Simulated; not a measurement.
Level of theory: DFT PBEsol, scalar-relativistic, plane waves, PAW.

Structure of CdAu:

```xyz
4
Lattice="4.7945 0.0000 0.0000 0.0000 3.0508 0.0000 0.0000 0.0000 4.9693" Properties=species:S:1:pos:R:3 pbc="T T T"
Cd    1.1986    0.0000    1.5246
Cd    3.5959    0.0000    3.4447
Au    1.1986    1.5254    4.0320
Au    3.5959    1.5254    0.9372
```

Cutoff 420 eV; k points 10×14×10 on the computed 4-atom cell (Γ-centred); Gaussian smearing, width 0.10 eV; no spin polarisation.

Levels along Γ–X–S–Y–Γ–Z–U–R–T–Z | X–U | Y–T | S–R, in eV from the Fermi level, sorted by energy at each point. Points in fractions of the primitive reciprocal vectors: Γ (0.000 0.000 0.000), X (0.500 0.000 0.000), S (0.500 0.500 0.000), Y (0.000 0.500 0.000), Z (0.000 0.000 0.500), U (0.500 0.000 0.500), R (0.500 0.500 0.500), T (0.000 0.500 0.500).
```tsv
point	k (1/Å, with 2π)	band 36	band 37	band 38	band 39	band 40	band 41	band 42
Γ	0.000	-3.49	-3.40	-1.97	-1.67	-0.49	1.62	4.31
-	0.094	-3.48	-3.42	-2.34	-1.65	-0.30	1.90	4.21
-	0.187	-3.47	-3.47	-3.05	-1.57	-0.09	2.65	3.82
-	0.281	-3.54	-3.46	-3.46	-1.41	0.01	3.22	3.47
-	0.374	-3.57	-3.52	-3.46	-1.17	0.04	2.72	3.04
-	0.468	-3.67	-3.57	-3.47	-0.87	0.02	2.36	2.62
-	0.562	-3.88	-3.54	-3.49	-0.55	-0.08	2.16	2.30
X	0.655	-3.92	-3.51	-3.51	-0.27	-0.27	2.14	2.14
-	0.802	-3.94	-3.58	-3.58	-0.06	-0.06	2.19	2.19
-	0.950	-3.95	-3.67	-3.67	0.50	0.50	2.37	2.37
-	1.097	-3.95	-3.67	-3.67	1.25	1.25	2.66	2.66
-	1.244	-3.80	-3.55	-3.55	2.05	2.05	2.93	2.93
-	1.391	-3.53	-3.07	-3.07	1.80	1.80	2.91	2.91
-	1.538	-3.42	-2.16	-2.16	0.34	0.34	3.78	3.78
S	1.685	-3.38	-1.01	-1.01	-1.00	-1.00	4.66	4.66
-	1.779	-3.22	-1.61	-1.23	-0.65	-0.36	4.15	4.53
-	1.872	-3.07	-2.16	-1.37	-0.15	0.32	3.73	4.07
-	1.966	-2.97	-2.67	-1.46	0.48	1.04	3.39	3.65
-	2.059	-3.13	-2.91	-1.51	1.20	1.78	3.16	3.33
-	2.153	-3.42	-2.88	-1.55	1.91	2.47	3.11	3.15
-	2.247	-3.34	-2.86	-1.58	2.31	2.73	3.44	3.52
Y	2.340	-3.31	-2.85	-1.59	2.38	2.73	3.77	3.79
-	2.487	-3.31	-2.98	-1.17	1.58	2.54	2.97	3.50
-	2.635	-3.34	-3.34	-0.12	0.74	1.91	2.17	2.32
-	2.782	-3.80	-3.38	0.20	0.66	1.17	1.55	1.91
-	2.929	-3.78	-3.41	-0.13	-0.11	0.10	1.75	3.02
-	3.076	-3.75	-3.44	-0.87	-0.85	-0.33	1.68	4.64
-	3.223	-3.58	-3.42	-1.62	-1.44	-0.45	1.64	4.48
Γ	3.370	-3.49	-3.40	-1.97	-1.67	-0.49	1.62	4.31
-	3.460	-3.51	-3.40	-2.13	-1.84	-0.01	1.71	4.06
-	3.551	-3.56	-3.40	-2.81	-1.51	0.65	2.06	3.54
-	3.641	-3.63	-3.39	-3.36	-1.07	0.99	2.83	3.06
-	3.731	-3.75	-3.71	-3.39	-0.55	1.14	2.54	3.25
-	3.822	-3.81	-3.77	-3.38	0.00	1.23	2.19	2.65
-	3.912	-3.82	-3.82	-3.38	0.55	1.29	1.96	2.06
Z	4.002	-3.84	-3.82	-3.38	0.89	1.33	1.70	1.87
-	4.096	-3.92	-3.74	-3.39	0.21	0.56	2.55	2.62
-	4.189	-3.98	-3.67	-3.43	-0.73	-0.29	3.62	3.77
-	4.283	-3.99	-3.62	-3.48	-1.60	-1.04	4.76	5.00
-	4.377	-4.02	-3.58	-3.52	-2.34	-1.69	5.93	6.25
-	4.470	-4.07	-3.56	-3.55	-2.86	-2.22	7.13	7.50
-	4.564	-4.12	-3.56	-3.56	-3.05	-2.64	8.27	8.60
U	4.657	-4.17	-3.56	-3.56	-2.94	-2.94	9.14	9.14
-	4.805	-4.02	-3.58	-3.58	-2.90	-2.90	9.19	9.19
-	4.952	-3.72	-3.64	-3.64	-2.81	-2.81	8.46	8.46
-	5.099	-3.75	-3.33	-3.33	-2.65	-2.65	6.75	6.75
-	5.246	-3.81	-2.94	-2.94	-2.37	-2.37	5.01	5.01
-	5.393	-3.61	-2.48	-2.48	-1.96	-1.96	3.37	3.37
-	5.540	-3.23	-1.77	-1.77	-1.50	-1.50	1.91	1.91
R	5.687	-3.11	-1.37	-1.37	-1.12	-1.12	1.12	1.12
-	5.781	-2.95	-1.54	-1.27	-1.16	-0.97	1.18	1.31
-	5.874	-2.99	-1.58	-1.42	-1.01	-0.86	1.48	1.70
-	5.968	-3.17	-1.51	-1.51	-0.91	-0.78	1.99	2.25
-	6.062	-3.36	-1.57	-1.43	-0.85	-0.72	2.69	2.88
-	6.155	-3.48	-1.59	-1.37	-0.82	-0.68	3.51	3.53
-	6.249	-3.51	-1.59	-1.33	-0.81	-0.66	4.03	4.48
T	6.343	-3.56	-1.59	-1.32	-0.80	-0.65	4.25	4.81
-	6.490	-3.58	-2.45	-2.15	0.28	0.36	3.69	4.02
-	6.637	-3.61	-3.32	-3.06	1.82	1.84	2.94	3.25
-	6.784	-3.75	-3.70	-3.64	2.33	2.68	3.33	3.47
-	6.931	-3.94	-3.88	-3.62	1.88	2.31	2.42	2.78
-	7.078	-4.04	-3.88	-3.53	1.57	1.64	2.06	2.21
-	7.225	-3.92	-3.85	-3.43	1.09	1.39	1.83	1.91
Z	7.372	-3.84	-3.82	-3.38	0.89	1.33	1.70	1.87
X	7.372	-3.92	-3.51	-3.51	-0.27	-0.27	2.14	2.14
-	7.463	-3.94	-3.52	-3.52	-0.60	-0.60	2.54	2.54
-	7.553	-3.97	-3.52	-3.52	-1.24	-1.24	3.43	3.43
-	7.643	-4.02	-3.54	-3.54	-1.88	-1.88	4.50	4.50
-	7.734	-4.07	-3.54	-3.54	-2.39	-2.39	5.66	5.66
-	7.824	-4.12	-3.55	-3.55	-2.72	-2.72	6.87	6.87
-	7.914	-4.16	-3.56	-3.56	-2.89	-2.89	8.10	8.10
U	8.004	-4.17	-3.56	-3.56	-2.94	-2.94	9.14	9.14
Y	8.004	-3.31	-2.85	-1.59	2.38	2.73	3.77	3.79
-	8.095	-3.32	-2.87	-1.59	2.10	2.65	3.52	3.71
-	8.185	-3.35	-2.91	-1.58	1.50	2.26	3.37	3.70
-	8.275	-3.30	-2.99	-1.57	0.85	1.63	3.51	3.76
-	8.366	-3.10	-2.87	-1.53	0.25	0.95	3.79	3.87
-	8.456	-3.25	-2.38	-1.47	-0.26	0.28	4.02	4.16
-	8.546	-3.41	-1.89	-1.38	-0.64	-0.32	4.17	4.56
T	8.637	-3.56	-1.59	-1.32	-0.80	-0.65	4.25	4.81
S	8.637	-3.38	-1.01	-1.01	-1.00	-1.00	4.66	4.66
-	8.727	-3.37	-1.01	-1.01	-1.01	-1.01	4.23	4.23
-	8.817	-3.35	-1.03	-1.03	-1.02	-1.02	3.48	3.48
-	8.908	-3.32	-1.07	-1.07	-1.04	-1.04	2.73	2.73
-	8.998	-3.28	-1.14	-1.14	-1.06	-1.06	2.08	2.08
-	9.088	-3.22	-1.23	-1.23	-1.09	-1.09	1.57	1.57
-	9.178	-3.15	-1.32	-1.32	-1.11	-1.11	1.24	1.24
R	9.269	-3.11	-1.37	-1.37	-1.12	-1.12	1.12	1.12
```

Spin-orbit coupling is left out, which matters for the bands of heavy elements.

Timing: a run of the PBEsol single point behind this (4 atoms in its input) took 51 s (wall time) on one thread of AMD EPYC 9R45 (Zen 5), with a peak memory of 1.6 GiB. Launch command: `dft run input.yaml --threads 1 --pin off --max-ram 2560MiB --backend cpu --events-out ev --progress --plain --runs-dir out`. The host was shared, and the program was a development build.
